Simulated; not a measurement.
# ZnSe: moving Se off its site

ZnSe, F-43m, a = 5.732 Å. The program: PBE, PAW, 420 eV, Γ-centred 8×8×8 mesh on 2 atoms, Gaussian smearing 0.05 eV; no spin polarisation.

```yaml
crystal:
  lattice:
    - [0.00000, 2.86592, 2.86592]
    - [2.86592, 0.00000, 2.86592]
    - [2.86592, 2.86592, 0.00000]
  atoms:
    - { symbol: Zn, position: [0.00000, 0.00000, 0.00000] }
    - { symbol: Se, position: [0.75000, 0.75000, 0.75000] }
```

Atom 2 (Se) moves by x along the unit vector (0.577, -0.577, -0.577), with its periodic images; all else is held. y is the free energy of the cell over the start, F the force along the path summed over the moved atoms.

| x (Å) | y (meV) | F (eV/Å) |
| --- | --- | --- |
| -0.200 | 75.5 | 0.65 |
| -0.150 | 45.6 | 0.54 |
| -0.100 | 21.7 | 0.40 |
| -0.050 | 5.8 | 0.22 |
| 0.000 | 0.0 | 0.00 |
| 0.050 | 6.7 | -0.28 |
| 0.100 | 28.7 | -0.61 |
| 0.150 | ? | ? |
| 0.175 | 97.8 | -1.26 |
| 0.200 | 132.5 | -1.52 |

Question: Fit y = c2 x² + c3 x³ + c4 x⁴ to the energies of the other rows, give the force constant, and predict energy and force of the missing row.

Answer: Least squares on the rows shown. y = 2496 x² + 3554 x³ + 2583 x⁴. The force constant is 2 c2 = 4.99 eV/Å² (for all images moving together, not for a lone atom). With two atoms in a cubic cell this is the optical mode at Γ without the LO field: ω = 521.5 √(2 c2/μ) = 195 cm⁻¹ for μ = 35.77 u. The force −dy/dx at the missing row is -1.02 eV/Å (computed -1.02). At x = 0.150 the fit asked for gives 69.5 meV. The run gave 69.3 meV, so the fit is 0.2 meV too high, a small miss on the scale of the series.

The well is clearly lopsided: pushing Se by 0.200 Å costs 132.5 meV in the positive direction but only 75.5 meV in the negative one. The positive path points straight at one Zn neighbour, so a single bond takes nearly all the compression and the short-range repulsion between the closed shells and bonding charge rises steeply. In the opposite direction that bond is stretched, while the compression is shared among the other three, each shortened far less. The tetrahedral site lacks inversion symmetry, which is why a cubic term is allowed at all.

The harmonic part is isotropic by symmetry, so the force constant holds for any direction of this rigid sublattice shift, whereas the cubic term is specific to the bond axis and vanishes along a cube axis. The 195 cm⁻¹ lies somewhat below the measured transverse optical mode, probably because PBE overestimates the lattice constant and so softens the bonds. The asymmetry shows that the mode is anharmonic, but a single path does not determine its thermal shift or lifetime, which also involve coupling to other phonons.

Cost: 10 of the runs behind this (PBE single point; inputs of 2 atoms) needed 1.2 to 2.1 s of wall time each (median 1.5 s), on 1 to 2 threads of AMD EPYC 9R45 (Zen 5) or Arm Neoverse V2. Launch command of the longest: `dft run input.yaml --threads 1 --pin off --max-ram 2560MiB --backend cpu --events-out ev --progress --plain --runs-dir out`. The hosts were shared, and the program was a development build.
